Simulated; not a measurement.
Here is a calculation.

File input.yaml:

```yaml
crystal:
  lattice:
    - [1.3545766024, 0.782065166, 4.2189548006]
    - [-1.3545766024, 0.782065166, 4.2189548006]
    - [0.0, -1.5641303321, 4.2189548006]
  atoms:
    - { symbol: Pd, position: [0.5, 0.5, 0.5] }
    - { symbol: Cu, position: [0.0, 0.0, 0.0] }
kpoints:
  mp_grid: { grid: [8, 8, 8] }
  band_path:
    path:
      - [0.0, 0.0, 0.0]
      - [0.5, 0.0, 0.0]
      - [0.5, 0.1895745457, -0.1895745457]
    npoints: 12
scf:
  occupations: { method: fermi_dirac, width: 0.05 }
hamiltonian:
  xc: pbesol
  pseudopotentials: { kind: all_electron, lapw: { basis_error: 0.001 } }
output:
  forces: true
  stress: true
  eigenvalues: true
```

Potentials or basis: all-electron LAPW, scalar-relativistic.

Launch:

```bash
$ dft run input.yaml --threads 1 --pin off --max-ram 3072MiB --backend cpu --events-out ev --progress --plain --runs-dir out
```

Problem. Predict the band gap along the path.

Solution. None (metal or under the smearing width).

Problem. Estimate the pressure.

Solution. -3.7 GPa.

Stress tensor (GPa, compression positive):
```
-3.94  0.00  0.00
 0.00 -3.94  0.00
 0.00  0.00 -3.20
```

Cost: the PBEsol band structure behind this (2 atoms in its input) needed 49 s (wall time) on one thread of Intel Xeon at 2.5 GHz (Skylake/Cascade Lake), with a peak memory of 0.43 GiB. The host was shared with other jobs. The program was a development build.
